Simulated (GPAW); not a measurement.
Runs of GPAW 26.7.0 on Cs2InAgCl6. Symmetry: Fm-3m, No. 225, cubic system. The conventional cell has a = 10.469 Å, b = 10.469 Å, c = 10.469 Å, α = 90.00°, β = 90.00°, γ = 90.00°. Around Cs (site symmetry -43m) lie 12 Cl at 3.70 Å. In (site symmetry m-3m) has 6 Cl at 2.51 Å as nearest neighbours. Ag (site symmetry m-3m) is surrounded by 6 Cl at 2.72 Å. Cl (site symmetry 4mm) has 1 In at 2.51 Å and 1 Ag at 2.72 Å as nearest neighbours. 

| level | U | gap on the mesh (eV) | pressure (GPa) | largest force (eV/Å) |
| --- | --- | --- | --- | --- |
| PBEsol+U | Ag d U = 3 eV | 1.47 | -0.3 | 0.23 |
| PBEsol+U | Ag d U = 5 eV | 1.72 | -0.2 | 0.19 |
| PBEsol+U | Ag d U = 4 eV | 1.60 | -0.3 | (a) |
| PBEsol+U | Ag d U = 6 eV | 1.83 | -0.2 | 0.17 |
| PBEsol+U | Ag d U = 2 eV | 1.33 | -0.3 | 0.25 |
| PBEsol | - | 1.03 | (c) | 0.30 |
| PBEsol+U | Ag d U = 8 eV | 2.02 | -0.2 | (b) |

Alike in all rows: task single point; potentials or basis PAW data sets generated in the run's folder for this functional, pw; no spin polarisation; cell as given; k mesh 4 × 4 × 4; cutoff (eV) 600; smearing fermi-dirac 0.05 eV.

**Question.** Fill in the values left out.

**Answer.** (a) 0.21; (b) 0.15; (c) -0.4.

Caveats: spin-orbit coupling is left out, which moves the levels of the heavy elements.

A k mesh can miss the band edges, and the runs leave out spin-orbit coupling on Ag, Cs, In.

Wall-clock times with 10 atoms in the input: PBEsol single point, 2.3 min; PBEsol+U single point (6 runs), 2.3 min each. They ran on one thread of Arm Neoverse V2. This isn't a like-for-like benchmark. The hosts were shared with other jobs.
